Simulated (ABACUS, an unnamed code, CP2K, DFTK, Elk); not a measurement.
## Equation of state of HfO2 under PBE

```
Hf O
1.0
     3.61685    0.00000    0.00000
     1.80843    3.13229    0.00000
     1.80843    1.04410    2.95315
Hf O
1 2
Direct
  0.00000 0.00000 0.00000
  0.75000 0.75000 0.75000
  0.25000 0.25000 0.25000
```

Measurements of this composition are mostly on another form, of space group No. 14.

The cell was scaled at fixed shape and fractions and run with CP2K, POTENTIAL_UZH Hf GTH-PBE-q12, O GTH-PBE-q6; TZVP-MOLOPT-PBE-GTH basis; PBE, k mesh 9 × 9 × 9 on the cell of 3 atoms, fermi-dirac occupations of 0.05 eV, no spin polarisation, no spin-orbit coupling. Energies are those that the program minimises, any entropy of the smearing included.

```csv
V (Å³/atom),energy over the lowest row (meV/atom)
10.4830,6.11
10.7060,0.00
10.9290,1.27
11.1521,9.16
11.3751,?
11.5982,42.21
11.8212,66.10
```

Q: Fit the third-order Birch-Murnaghan form, give V0, B0 and B′, and predict the energy left open.

A: With y = (V0/V)^(2/3), E = E0 + (9 V0 B0/16) [(y - 1)³ B′ + (y - 1)² (6 - 4y)]. Least squares through the rows shown give V0 = 10.7761 Å³/atom, E0 = -0.37 meV, B0 = 248.1 GPa (1 eV/Å³ = 160.218 GPa) and B′ = 4.37, with a largest miss of 0.02 meV. At V = 11.3751 the form with these constants gives 23.03 meV; the run gave 23.01 meV an atom. Other set-ups at this level, from all their volumes (Å³/atom, GPa): ABACUS, PseudoDojo NC SR 0.4.1 PBE standard, plane waves: V0 10.926, B0 247.8; the unnamed code, unnamed-code PAW (earlier soft set): V0 11.043, B0 245.8; DFTK, PseudoDojo SR PBE 0.4.1 standard (PBE): V0 10.930, B0 247.4; Elk, all-electron APW+lo, large basis: V0 11.034, B0 245.3.

The coordinates describe fluorite-type HfO2, and the fit gives a stiff oxide. Formally, Hf(IV) has an empty 5d shell and oxide a filled 2p shell. Strong electrostatic attraction, with some O 2p–Hf 5d covalency, holds the ions close together, where closed-shell repulsion rises steeply on compression. Since symmetry fixes every ionic position in this structure, uniform scaling leaves no internal relaxation to soften the curve.

The set-ups agree more closely on stiffness than on volume. The CP2K volume of 10.7761 Å³/atom is the smallest, clearly below the all-electron 11.034, probably through the Hf pseudopotential or basis-set superposition in the localised basis. The bulk modulus tends to fall as the equilibrium volume grows, as expected for the same bonding at longer distances, though the the unnamed code and Elk rows reverse that order. A smooth minimum along this path doesn't show that the cubic form resists the oxygen displacements leading to the tetragonal phase.

Wall-clock times with 3 atoms in the input: PBE equation of state in the unnamed code, 9.4 s on one thread. The times give a sense of scale. The hosts were shared with other jobs. The unnamed code was a development build.
